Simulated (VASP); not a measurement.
# MoSe2 (P6_3/mmc) in VASP: a series of runs, part 2 of 2

VASP 6.6.1. The steps go on from the part before.

## 4. Relaxation of cell and atoms, PBE+D3(BJ)

INCAR reads:

```
PREC = Accurate ; ENCUT = 600
EDIFF = 1E-7 ; ISMEAR = 0
SIGMA = 0.03 ; LREAL = False
LASPH = True ; NELM = 80
ALGO = Normal ; ISIF = 3
LWAVE = False ; LCHARG = False
GGA = PE ; IVDW = 12
IBRION = 2 ; NSW = 90
EDIFFG = -0.005 ; KPAR = 4
```

KPOINTS reads:

```
Automatic mesh
0
Gamma
  9 9 2
```

POSCAR reads:

```
MoSe2                                   
1.0
    3.2786626285     -0.0000000000     -0.0000000000
   -1.6393313142      2.8394051267      0.0000000000
   -0.0000000000     -0.0000000000     12.7250115930
  Mo              Se            
     2     4
Direct
     0.3333333332999970    0.6666666667000030    0.2500000000000000
     0.6666666667000030    0.3333333332999970    0.7500000000000000
     0.3333333332999970    0.6666666667000030    0.6183309793776686
     0.6666666667000030    0.3333333332999970    0.1183309793776689
     0.3333333332999970    0.6666666667000030    0.8816690206223313
     0.6666666667000030    0.3333333332999970    0.3816690206223311
```

Potentials or basis: VASP PAW PBE potentials, release 64 (Mo_sv, Se).

On the command line:

```
cat potpaw_PBE.64/Mo_sv/POTCAR potpaw_PBE.64/Se/POTCAR > POTCAR
mpirun -np 4 vasp_std > vasp.out
```

OUTCAR:

```text
PREC = Accurate
   ENCUT = 600
   EDIFF = 1E-7
   ISMEAR = 0
   LREAL = False
   LASPH = True
   NELM = 80
   ISIF = 3
   GGA = PE
   IVDW = 12
   IBRION = 2
   NSW = 90
   EDIFFG = -0.005
 IVDW          = 12

 ion  position               nearest neighbor table
   1  0.333  0.667  0.250-   4 2.53   6 2.53   4 2.53   6 2.53   4 2.53   6 2.53
   2  0.667  0.333  0.750-   3 2.53   5 2.53   3 2.53   5 2.53   3 2.53   5 2.53
   3  0.333  0.667  0.618-   2 2.53   2 2.53   2 2.53
   4  0.667  0.333  0.118-   1 2.53   1 2.53   1 2.53
   5  0.333  0.667  0.882-   2 2.53   2 2.53   2 2.53
[... 1030 lines left out ...]
  -------------------------------------------------------------------------------------
  Total      -0.00792    -0.00792     0.02161    -0.00000     0.00000     0.00000
  in kB      -0.10716    -0.10716     0.29226    -0.00000     0.00000     0.00000
  external pressure =        0.03 kB  Pullay stress =        0.00 kB

 VOLUME and BASIS-vectors are now :
 -----------------------------------------------------------------------------
  energy-cutoff  :      600.00
  volume of cell :      118.46
      direct lattice vectors                 reciprocal lattice vectors
     3.278662628  0.000000000  0.000000000     0.305002409  0.176093223  0.000000000
    -1.639331314  2.839405127  0.000000000     0.000000000  0.352186446  0.000000000
     0.000000000  0.000000000 12.725011593     0.000000000  0.000000000  0.078585390

 POSITION                                       TOTAL-FORCE (eV/Angst)
 -----------------------------------------------------------------------------------
     -0.00000      1.89294      3.18125         0.000000     -0.000000      0.000000
      1.63933      0.94647      9.54376        -0.000000      0.000000      0.000000
     -0.00000      1.89294      7.86827         0.000000      0.000000      0.000053
      1.63933      0.94647      1.50576        -0.000000     -0.000000      0.000053
     -0.00000      1.89294     11.21925         0.000000      0.000000     -0.000053
      1.63933      0.94647      4.85674         0.000000     -0.000000     -0.000053
 -----------------------------------------------------------------------------------
    total drift:                               -0.000000      0.000000     -0.000000

  FREE ENERGIE OF THE ION-ELECTRON SYSTEM (eV)
  ---------------------------------------------------
  free  energy   TOTEN  =       -42.6843958054 eV

  energy  without entropy=      -42.6843958054  energy(sigma->0) =      -42.68439581

 reached required accuracy - stopping structural energy minimisation
```

Wall time 28 s (4 MPI ranks of Intel Xeon Platinum 8559C (Emerald Rapids), shared host); peak memory 0.31 GiB.

Results:

| Quantity | Value |
| --- | --- |
| Free energy | -42.6844 eV |
| Pressure after relaxing | 0.0 GPa |
| Band gap on the k mesh | 0.84 eV, indirect (least direct gap 1.46 eV) |
| Dispersion energy per atom | -0.479 eV |

Final structure:
```yaml
crystal:
  lattice:
    - [3.27866, 0.00000, 0.00000]
    - [-1.63933, 2.83941, 0.00000]
    - [0.00000, 0.00000, 12.72501]
  atoms:
    - { symbol: Mo, position: [0.33333, 0.66667, 0.25000] }
    - { symbol: Mo, position: [0.66667, 0.33333, 0.75000] }
    - { symbol: Se, position: [0.33333, 0.66667, 0.61833] }
    - { symbol: Se, position: [0.66667, 0.33333, 0.11833] }
    - { symbol: Se, position: [0.33333, 0.66667, 0.88167] }
    - { symbol: Se, position: [0.66667, 0.33333, 0.38167] }
```

Levels at points of the mesh, in eV from the valence-band top:
| k point | band 24 | band 25 | band 26 | band 27 | band 28 | band 29 |
| --- | --- | --- | --- | --- | --- | --- |
| (0.00, 0.00, 0.00) | -1.19 | -0.67 | 0.00 | 2.46 | 2.47 | 2.54 |
| (0.00, 0.00, 0.50) | -1.51 | -0.16 | -0.16 | 2.47 | 2.47 | 2.47 |

Caveat: the relaxation stopped at its first step, so nothing moved; an odd mesh through Γ misses points on the zone boundary, where band edges often lie.

## 5. Relaxation of cell and atoms, PBE

This run uses another cell than the first one, of 20.13 Å³/atom, 1.020 times its volume.

INCAR reads:

```
SYSTEM = MoSe2
  PREC = Accurate
  ENCUT = 300
  EDIFF = 1E-6
  ISMEAR = 0
  SIGMA = 0.03
  LREAL = .FALSE.
  LASPH = .TRUE.
  NELM = 80
  ALGO = Normal
  ISIF = 3
  LWAVE = .FALSE.
  LCHARG = .FALSE.
  GGA = PE
  IBRION = 2
  NSW = 90
  EDIFFG = -0.01
  KPAR = 2
```

KPOINTS reads:

```
Automatic mesh
0
G
  5 5 1
  0 0 0
```

POSCAR reads:

```
MoSe2
1.0
    3.2880000000      0.0000000000      0.0000000000
   -1.6440000000      2.8474915276      0.0000000000
    0.0000000000      0.0000000000     12.9000000000
Mo Se
2 4
Direct
    0.3333333333      0.6666666667      0.2500000000
    0.6666666667      0.3333333333      0.7500000000
    0.3333333333      0.6666666667      0.6250000000
    0.6666666667      0.3333333333      0.1250000000
    0.3333333333      0.6666666667      0.8750000000
    0.6666666667      0.3333333333      0.3750000000
```

Potentials or basis: VASP PAW PBE potentials, release 64 (Mo, Se).

On the command line:

```
cat potpaw_PBE.64/Mo/POTCAR potpaw_PBE.64/Se/POTCAR > POTCAR
mpirun -np 2 vasp_std > vasp.out
```

It took 1.9 min on 2 MPI ranks of Intel Xeon 6975P-C (Granite Rapids), shared host; peak memory 0.16 GiB.

It converged, with:

| Quantity | Value |
| --- | --- |
| Free energy | -39.9159 eV |
| Relaxed volume | 23.03 Å³/atom |
| Relaxed cell | a = 3.318 Å, b = 3.318 Å, c = 14.493 Å, α = 90.00°, β = 90.00°, γ = 120.00° |
| Space group after relaxing (to 0.05 Å) | P6_3/mmc (No. 194) |
| Energy gained by relaxing | 41.3 meV/atom |
| Ionic steps | 37 |
| Pressure after relaxing | 0.0 GPa |
| Band gap on the k mesh | 1.36 eV, indirect (least direct gap 1.85 eV) |

Stress tensor (GPa, compression positive):
```
-0.07  0.00  0.00
 0.00 -0.07  0.00
 0.00  0.00  0.04
```

Step by step:
```csv
step,energy change (eV),largest force (eV/Å),pressure (GPa),volume (Å³)
1,0.0000,1.0923,8.03,120.78
2,0.5062,1.9680,-11.32,139.24
3,-0.1878,0.1779,-0.33,126.65
4,-0.1883,0.1314,-0.03,126.40
5,-0.1883,0.1103,0.11,126.29
6,-0.1950,0.1295,0.23,126.43
7,-0.2028,0.1794,0.59,126.79
8,-0.2072,0.1785,0.47,127.32
9,-0.2184,0.1747,0.11,128.91
10,-0.2329,0.1626,-0.49,132.12
11,-0.2369,0.1183,-1.34,138.65
12,-0.2391,0.1287,-0.99,136.00
13,-0.2438,0.0060,-0.29,136.20
14,-0.2444,0.0546,0.05,136.30
15,-0.2456,0.0367,0.08,136.40
16,-0.2465,0.0117,0.12,136.54
17,-0.2460,0.0373,0.21,136.82
18,-0.2467,0.0053,0.15,136.64
19,-0.2468,0.0306,0.00,136.90
20,-0.2468,0.0365,-0.06,136.96
21,-0.2468,0.0336,-0.05,136.93
22,-0.2468,0.0318,-0.03,136.92
23,-0.2469,0.0246,-0.03,137.05
24,-0.2470,0.0065,-0.07,137.37
25,-0.2470,0.0106,-0.07,137.29
26,-0.2471,0.0081,0.06,137.26
27,-0.2471,0.0109,0.07,137.25
28,-0.2472,0.0066,0.08,137.30
29,-0.2473,0.0053,0.07,137.42
30,-0.2473,0.0093,0.08,137.46
31,-0.2474,0.0183,0.01,137.62
32,-0.2474,0.0319,-0.09,137.84
33,-0.2474,0.0310,-0.11,137.89
34,-0.2475,0.0280,-0.12,138.02
35,-0.2475,0.0218,-0.14,138.28
36,-0.2476,0.0084,-0.07,138.23
37,-0.2476,0.0012,-0.03,138.21
```

Final structure:
```yaml
crystal:
  lattice:
    - [3.31838, 0.00000, 0.00000]
    - [-1.65919, 2.87380, 0.00000]
    - [0.00000, 0.00000, 14.49270]
  atoms:
    - { symbol: Mo, position: [0.33333, 0.66667, 0.25000] }
    - { symbol: Mo, position: [0.66667, 0.33333, 0.75000] }
    - { symbol: Se, position: [0.33333, 0.66667, 0.63489] }
    - { symbol: Se, position: [0.66667, 0.33333, 0.13489] }
    - { symbol: Se, position: [0.33333, 0.66667, 0.86511] }
    - { symbol: Se, position: [0.66667, 0.33333, 0.36511] }
```

Levels at points of the mesh, in eV from the valence-band top:
```csv
k point,band 16,band 17,band 18,band 19,band 20,band 21
"(0.00, 0.00, 0.00)",-1.21,-0.59,0.00,2.79,2.79,2.81
```

Caveat: the k mesh is coarse (spacing up to 0.49 Å⁻¹), so the values aren't converged; an odd mesh through Γ misses points on the zone boundary, where band edges often lie; this functional lacks dispersion, which binds the layers, so the pressure and a relaxed spacing across them are unreliable; the volume moved by +14 % from the deposited cell, more than functionals usually miss.

## 6. Relaxation of cell and atoms, PBE

This run uses another cell than the first one, of 23.03 Å³/atom, 1.167 times its volume.

INCAR: that of step 5 with these lines changed.

```diff
@@ -3,3 +3,3 @@
   ENCUT = 300
-  EDIFF = 1E-6
+  EDIFF = 1E-7
   ISMEAR = 0
@@ -16,3 +16,3 @@
   NSW = 90
-  EDIFFG = -0.01
+  EDIFFG = -0.005
   KPAR = 2
```

KPOINTS is that of step 5.

POSCAR reads:

```
MoSe2                                   
1.0
    3.3183763981      0.0000000000      0.0000000000
   -1.6591881991      2.8737982601     -0.0000000000
    0.0000000000     -0.0000000000     14.4927041788
  Mo              Se            
     2     4
Direct
     0.3333333332999970    0.6666666667000030    0.2500000000000000
     0.6666666667000030    0.3333333332999970    0.7500000000000000
     0.3333333332999970    0.6666666667000030    0.6348878232291648
     0.6666666667000030    0.3333333332999970    0.1348878232291650
     0.3333333332999970    0.6666666667000030    0.8651121767708352
     0.6666666667000030    0.3333333332999970    0.3651121767708350
```

Potentials or basis: VASP PAW PBE potentials, release 64 (Mo, Se).

On the command line:

```
cat potpaw_PBE.64/Mo/POTCAR potpaw_PBE.64/Se/POTCAR > POTCAR
mpirun -np 2 vasp_std > vasp.out
```

Run time: 36 s. Hardware: 2 MPI ranks of Intel Xeon 6975P-C (Granite Rapids), shared host; peak memory 0.17 GiB.

Results (log left out):

```
Free energy                            : -39.9348 eV
Relaxed volume                         : 23.36 Å³/atom
Relaxed cell                           : a = 3.316 Å, b = 3.316 Å, c = 14.714 Å, α = 90.00°, β = 90.00°, γ = 120.00°
Space group after relaxing (to 0.05 Å) : P6_3/mmc (No. 194)
Energy gained by relaxing              : 0.1 meV/atom
Ionic steps                            : 11
Pressure after relaxing                : 0.0 GPa
Band gap on the k mesh                 : 1.41 eV, indirect (least direct gap 1.86 eV)
```

Step by step:
| step | energy change (eV) | largest force (eV/Å) | pressure (GPa) | volume (Å³) |
| --- | --- | --- | --- | --- |
| 1 | 0.0000 | 0.0017 | -0.03 | 138.21 |
| 2 | -0.0001 | 0.0018 | 0.04 | 138.11 |
| 3 | -0.0001 | 0.0019 | 0.04 | 138.11 |
| 4 | -0.0001 | 0.0164 | -0.03 | 138.19 |
| 5 | -0.0001 | 0.0103 | 0.00 | 138.15 |
| 6 | -0.0001 | 0.0116 | 0.00 | 138.16 |
| 7 | -0.0001 | 0.0113 | 0.00 | 138.20 |
| 8 | -0.0002 | 0.0106 | 0.00 | 138.34 |
| 9 | -0.0003 | 0.0093 | 0.00 | 138.60 |
| 10 | -0.0004 | 0.0061 | 0.00 | 139.12 |
| 11 | -0.0006 | 0.0016 | 0.01 | 140.16 |

Final structure:
```
Mo Se
1.0
     3.31644    0.00000    0.00000
    -1.65822    2.87212    0.00000
     0.00000    0.00000   14.71426
Mo Se
2 4
Direct
  0.33333 0.66667 0.25000
  0.66667 0.33333 0.75000
  0.33333 0.66667 0.63658
  0.66667 0.33333 0.13658
  0.33333 0.66667 0.86342
  0.66667 0.33333 0.36342
```

Levels at points of the mesh, in eV from the valence-band top:
```
           k point  band 16  band 17  band 18  band 19  band 20  band 21
(0.00, 0.00, 0.00)    -1.16    -0.54     0.00     2.84     2.84     2.85
```

Caveat: the k mesh is coarse (spacing up to 0.44 Å⁻¹), so the values aren't converged; an odd mesh through Γ misses points on the zone boundary, where band edges often lie; this functional lacks dispersion, which binds the layers, so the pressure and a relaxed spacing across them are unreliable. PBE usually gives volumes a little too large and moduli too small.
